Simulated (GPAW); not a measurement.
The system is TiAu.

```
Au Ti
1.0
     3.32226    0.00000    0.00000
     0.00000    3.32226    0.00000
     0.00000    0.00000    6.10292
Au Ti
2 2
Direct
  0.50000 0.00000 0.63966
  0.00000 0.50000 0.36034
  0.50000 0.00000 0.13550
  0.00000 0.50000 0.86450
```

Measurements of this composition are mostly on another form, of space group No. 51.

- Program: GPAW 26.7.0
- Task: relaxation of cell and atoms
- Functional: PBEsol
- Potentials or basis: PAW data sets generated in the run's folder for this functional
- Cutoff: 600 eV
- Basis: pw
- k mesh: 6 × 6 × 3
- Occupations: fermi-dirac, width 0.05 eV
- Spin: no spin polarisation

At the start: pressure -3.0 GPa; volume 16.84 Å³/atom.

How do energy, volume and symmetry change on relaxing?

Over 6 steps the energy falls by 2.4 meV/atom and the volume is 16.52 Å³/atom (-1.9 %); space group P4/nmm (No. 129, to 0.05 Å).

The path:
| step | energy change (eV) | largest force (eV/Å) | pressure (GPa) | volume (Å³) |
| --- | --- | --- | --- | --- |
| 1 | 0.0000 | 0.0410 | -3.00 | 67.36 |
| 2 | -0.0033 | 0.0382 | -2.49 | 67.13 |
| 3 | -0.0092 | 0.0340 | 0.11 | 66.04 |
| 4 | -0.0094 | 0.0254 | 0.04 | 66.06 |
| 5 | -0.0095 | 0.0022 | -0.04 | 66.08 |
| 6 | -0.0095 | 0.0099 | -0.02 | 66.07 |

Final structure:
```
CELL_PARAMETERS angstrom
3.30378 0.00000 0.00000
0.00000 3.30378 0.00000
0.00000 0.00000 6.05337
ATOMIC_POSITIONS crystal
Au 0.50000 0.00000 0.64001
Au 0.00000 0.50000 0.35999
Ti 0.50000 0.00000 0.13451
Ti 0.00000 0.50000 0.86549
```

Caveat: with these Cu and Au data sets, volumes or pressures lay over 1.5 % or 2 GPa off other programs in two to four cells of ten; the real-space grid changes only in steps as the cell moves.

Run time: the PBEsol cell relaxation behind this (4 atoms in its input) took 2.5 min (wall time) on one thread of Arm Neoverse V2. The host was shared with other jobs.
